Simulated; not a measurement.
A run on WO₂ that went wrong

Someone meant to compute WO₂ with PBE, plane waves and PAW and wrote this input.

```yaml
crystal:
  lattice:
    - [4.86, 0.0, 0.0]
    - [0.0, 4.86, 0.0]
    - [0.0, 0.0, 2.77]
  atoms:
    - { symbol: W, position: [0.0, 0.0, 0.0] }
    - { symbol: W, position: [0.5, 0.5, 0.5] }
    - { symbol: O, position: [0.3, 0.3, 0.0] }
    - { symbol: O, position: [0.2, 0.8, 0.5] }
    - { symbol: O, position: [0.7, 0.7, 0.0] }
    - { symbol: O, position: [0.8, 0.2, 0.5] }
basis:
  ecutwfc: 420
kpoints:
  mp_grid: { grid: [8, 8, 12] }
hamiltonian:
  xc: pbe
scf:
  occupations: { method: fixed }
output:
  forces: true
  stress: true
  eigenvalues: true
```

Command:

```bash
dft run input.yaml --threads 1 --pin off --max-ram 2560MiB --backend cpu --events-out ev --progress --plain --runs-dir out
```

The program printed (HF is the Harris–Foulkes energy, dr2 the density residual in eV):

```text
Pseudopotential: W, paw, valence charge 14, recommended cutoff 420 eV (normal)
Pseudopotential: O, paw, valence charge 6, recommended cutoff 420 eV (normal)
Crystal: 6 atoms, lattice volume = 65.426 Å³
Basis set: ecut = 420 eV, 1293 PW (Γ), exchange–correlation on 72×72×40 points (8 copies of the dense FFT grid, shifted against one another)
Bands: 32, of which v1, the nominal top of the filled ones, is band 26 counted from 1 (25 counted from 0)
Symmetry: 16 space group operations
Space group: P42/mnm (ITA 136), of the structure as read, at distance tolerance 4.0e-5 Å
k-points: 105 of 768
Initial density: superposition of atomic densities, corrected by the library's trained network
SCF iter   1: HF=-23039.465414 eV  Δρ=5.93e-3  dr2=1.88e-2
SCF iter   2: HF=-23039.463321 eV  Δρ=3.05e-3  dr2=3.60e-3
SCF iter   3: HF=-23039.463414 eV  Δρ=1.15e-3  dr2=8.30e-4
SCF iter   4: HF=-23039.463398 eV  Δρ=2.47e-4  dr2=4.35e-5
SCF iter   5: HF=-23039.463319 eV  Δρ=6.04e-5  dr2=2.44e-6
SCF iter   6: HF=-23039.463322 eV  Δρ=1.53e-5  dr2=1.44e-7
SCF iter   7: F=-23039.463322 eV  HF=-23039.463322 eV  Δρ=3.91e-6  dr2=5.84e-9
WARN: a fill by count may have filled part of one level: at k-index 5 the highest filled band, 15.807940 eV, and the lowest empty band, 15.807940 eV, stand 1.776e-14 eV apart, within the solve's uncertainty, 3.162e-4 eV. If they are one level, whatever splits it, however little, can move the result …
SCF 1 converged in 7 iterations: F = -23039.463322 eV  dr2 = 5.84e-9
SCF converged after 7 iterations
Free energy (F): -23039.463322 eV
E sigma→0 (E₀):  -23039.463322 eV
Fermi energy:    15.807940 eV
--- Forces (eV/Å), atoms counted from 1 ---
  atom   1  W      0.00000000    -0.00000000     0.00000000
  atom   2  W      0.00000000     0.00000000     0.00000000
  atom   3  O     -2.51477703    -2.51477703     0.00000000
  atom   4  O      2.51477703    -2.51477703     0.00000000
  atom   5  O      2.51477703     2.51477703     0.00000000
  atom   6  O     -2.51477703     2.51477703     0.00000000
--- Stress (GPa, compression-positive) ---
       19.209172       0.000000       0.000000
        0.000000      19.209172       0.000000
        0.000000       0.000000      24.141444
  P = ⅓ Tr σ = 20.8533 GPa (208.533 kbar)
```

Task: Which fault does the input hold?
A. Spin-orbit coupling without non-collinear spin
B. Too few SCF iterations allowed
C. Fixed occupations on a metal
D. A Hubbard U on a shell that the atom lacks
E. Two atoms' positions swapped

Result: C. Bands cross the Fermi level, so no fixed count of filled bands holds at every k-point. The cure is a smearing.

Mended input, as a difference:

```diff
 scf:
-  occupations: { method: fixed }
+  occupations: { method: gaussian, width: 0.1 }
```

The mended run converges, with a pressure of 20.66 GPa, a largest force of 3.620 eV/Å, no gap. The faulty run's energy lay 10.8 meV per atom higher. The faulty run also carried warnings: band overlap at count; metallic iterate.

The mended run took 15 s on 1 thread of Intel(R) Xeon(R) Platinum 8259CL CPU @ 2.50GHz (Skylake/Cascade Lake), on a shared host, peak memory 0.65 GiB.